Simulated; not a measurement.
The system is NiTe2 (Melonite).

```
CELL_PARAMETERS angstrom
3.86100 0.00000 0.00000
-1.93050 3.34372 0.00000
0.00000 0.00000 5.29700
ATOMIC_POSITIONS crystal
Te 0.66667 0.33333 0.75000
Te 0.33333 0.66667 0.25000
Ni 0.00000 0.00000 0.00000
```

Base run:

```yaml
Program: an electronic-structure code
Functional: PBEsol
Potentials_or_basis: built-in PAW
Cutoff: 420 eV
Density_cutoff: 1680 eV
k_mesh: 6 × 6 × 4
Occupations: fermi-dirac, width 0.05 eV
Spin: non-collinear spin, ferromagnetic start, spin-orbit coupling
Starting_moments: "[[0.0, 0.0, 0.0], [0.0, 0.0, 0.0], [0.707, 0.707, 0.0]] μB"
```

Its results: band gap on the k mesh none (metal or under the smearing width); pressure -3.1 GPa; net moment 0.00 μB per cell; largest force 0.280 eV/Å.

Task: The run is repeated on the same cell with these changes: functional from PBEsol to LDA; moments at the start from [0.0, 0.0, 0.0, 0.0, 0.0, 0.0, 0.71, 0.7 to [0.0, 0.0, 0.0, 0.0, 0.0, 0.0, 0.58, 0.5. What comes out?

Result: Band gap on the k mesh none (metal or under the smearing width); pressure -5.2 GPa; net moment 0.00 μB per cell; largest force 0.431 eV/Å.

Caveats: the PAW data sets come from PBE, with cores solved anew for the run's functional, which leaves a small shift of forces and pressure.

Not every run made on this cell is shown here.

Wall-clock times with 3 atoms in the input: LDA band structure with spin-orbit coupling, 59 s; PBEsol band structure with spin-orbit coupling, 2.6 min. They ran on 2 threads of Intel Xeon 6975P-C (Granite Rapids). Each time covers all that its run computed. The hosts were shared, so the times are rough. The program was a development build.
